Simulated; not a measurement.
# ZnHgTe2: properties at the relaxed cell

The task here is to estimate one member of a computed series from the others.

Computed with an electronic-structure code (DFT PBE, scalar-relativistic, plane waves, PAW, unless a step's input says otherwise).

2 further runs of the same task are left out: 2 set aside as unsound or not needed.

## Starting point

Symmetry: P-4m2, No. 115, tetragonal system. Conventional cell: a = 4.521 Å, b = 4.521 Å, c = 6.452 Å, α = 90.00°, β = 90.00°, γ = 90.00°. Zn (site symmetry -4m2) is surrounded by 4 Te at 2.70 Å. Around Hg (site symmetry -4m2) lie 4 Te at 2.86 Å. Te (site symmetry 2mm) is surrounded by 2 Zn at 2.70 Å and 2 Hg at 2.86 Å.

Structure file:

```
Zn Hg Te
1.0
     4.52051    0.00000    0.00000
     0.00000    4.52051    0.00000
     0.00000    0.00000    6.45232
Zn Hg Te
1 1 2
Direct
  0.50000 0.50000 0.50000
  0.00000 0.00000 0.00000
  0.00000 0.50000 0.27161
  0.50000 0.00000 0.72839
```

It goes back to an entry of the Materials Project, which need not be the stable form.

This cell was relaxed beforehand with the same method: volume 32.96 Å³/atom, gap on the mesh none (metal).

The first run:

input.yaml reads:

```yaml
crystal:
  lattice:
    - [4.5205146743, 0.0, 0.0]
    - [0.0, 4.5205146743, 0.0]
    - [0.0, 0.0, 6.4523182244]
  atoms:
    - { symbol: Zn, position: [0.5, 0.5, 0.5] }
    - { symbol: Hg, position: [0.0, 0.0, 0.0] }
    - { symbol: Te, position: [0.0, 0.5, 0.2716137866] }
    - { symbol: Te, position: [0.5, 0.0, 0.7283862134] }
basis:
  ecutwfc: 420
kpoints:
  mp_grid: { grid: [10, 10, 8] }
  band_path:
    path:
      - [[0.0, 0.0, 0.0], [0.0, 0.5, 0.0], [0.5, 0.5, 0.0], [0.0, 0.0, 0.0], [0.0, 0.0, 0.5], [0.0, 0.5, 0.5], [0.5, 0.5, 0.5], [0.0, 0.0, 0.5]]
      - [[0.0, 0.5, 0.0], [0.0, 0.5, 0.5]]
      - [[0.5, 0.5, 0.0], [0.5, 0.5, 0.5]]
    npoints: 14
hamiltonian:
  xc: pbe
scf:
  occupations: { method: gaussian, width: 0.1 }
output:
  forces: true
  stress: true
  eigenvalues: true
  populations: true
  dos: { projected: true, de: 0.02, nscf_kmesh: { grid: [15, 15, 12] } }
  bader: true
```

Steps of the session up to this table: Bands, states and charges; The cell as listed, for comparison; Atoms relaxed in the listed cell; Point at V/V0 = 0.97; Volume × 1.03; Volume × 0.94; Point at V/V0 = 1.06.

One of the session's tables, all rows but one given; the rest of the session is left out.

It belongs to the step «Energy against volume». 

| volume (Å³/atom) | energy above the lowest point (meV/atom) | pressure (GPa) |
| --- | --- | --- |
| 30.986 | 15.9 | 2.75 |
| 31.974 | ? | ? |
| 32.963 | 0.0 | -0.01 |
| 33.952 | 3.4 | -1.06 |
| 34.941 | 12.7 | -1.94 |

**Question.** Estimate the row for volume (Å³/atom) = 31.974.

Worked estimate for «energy above the lowest point (meV/atom)». A straight line through the neighbours (30.986, 15.9) and (32.963, 0.0) gives 15.9 + (0.0 − 15.9) × (31.974 − 30.986) / (32.963 − 30.986) = 8.0; a parabola fitted to 3 rows on both sides gives 4.2.

The run gave: energy above the lowest point (meV/atom): 3.7; pressure (GPa): 1.25. In «energy above the lowest point (meV/atom)» the line misses by +4.3 and the parabola by +0.5.

To keep in mind: Warnings in the runs' records: stress scf threshold loose.

Wall-clock times with 4 atoms in the input, where recorded: PBE cell relaxation, 2.3 min; PBE single point (2 runs), 70 s to 4.5 min each; PBE fixed-volume relaxation (4 runs), 2.4 to 4.1 min each; PBE relaxation, 4.2 min. They ran on one thread (processor not recorded). The times give a sense of scale, and aren't a controlled comparison. The program was a development build.
